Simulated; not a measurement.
All numbers below come from DFT PBE, scalar-relativistic, plane waves, PAW. Cutoff 420 eV, Γ-centred meshes of about 0.25 Å⁻¹ or finer for metals and 0.3 Å⁻¹ for insulators (2π included), Gaussian smearing. No spin polarisation.

Relaxed structures of AlN, with energies over the first row. Coordination counts N atoms around Al (those within 1.25 times the shortest such distance or 1.15 times the sum of covalent radii).

| # | form | sites | V (Å³/atom) | coordination | ΔE (meV/atom) |
| --- | --- | --- | --- | --- | --- |
| 1 | zinc blende type, F-43m | Al 4a; N 4d | 10.7 | Al 4 | 0 |
| 2 | P4_3 | Al 4a; N 4a | 11.8 | Al 4 | 379 |

A further structure, relaxed alike:

```xyz
2
Lattice="0.0000 2.0353 2.0353 2.0353 0.0000 2.0353 2.0353 2.0353 0.0000" Properties=species:S:1:pos:R:3 pbc="T T T"
Al    0.0000    0.0000    0.0000
N     2.0353    2.0353    2.0353
```

Problem. Where does it fall in the ranking, and at what energy?

Solution. It falls between rows 1 and 2, 147 meV/atom above row 1, with space group Fm-3m (No. 225) and 8.4 Å³/atom; it is of the rock salt type. Counting N atoms around Al, this cell has Al 6 and row 1 has Al 4. Around Al lie 6 N at 2.04 Å; around N lie 6 Al at 2.04 Å.

With atoms moved at random, row 1 came back. Row 2 and the further cell had no clear such test and can be saddle points. The further cell has the structure into which a cell from COD that may be a prediction relaxes.

Wall times, where recorded: PBE cell relaxation (5 runs, 2 to 8 atoms), 1.5 to 43 s each on one thread; PBE phonon run, 73 s on 3 threads. They ran on Arm Neoverse V1. Launch command of the longest: `dft run input.yaml --threads 3 --pin off --max-ram 7680MiB --backend cpu --events-out ev --progress --plain --runs-dir out`. The times give a sense of scale, and aren't a controlled comparison. The hosts were shared, so the times are rough. The program was a development build.
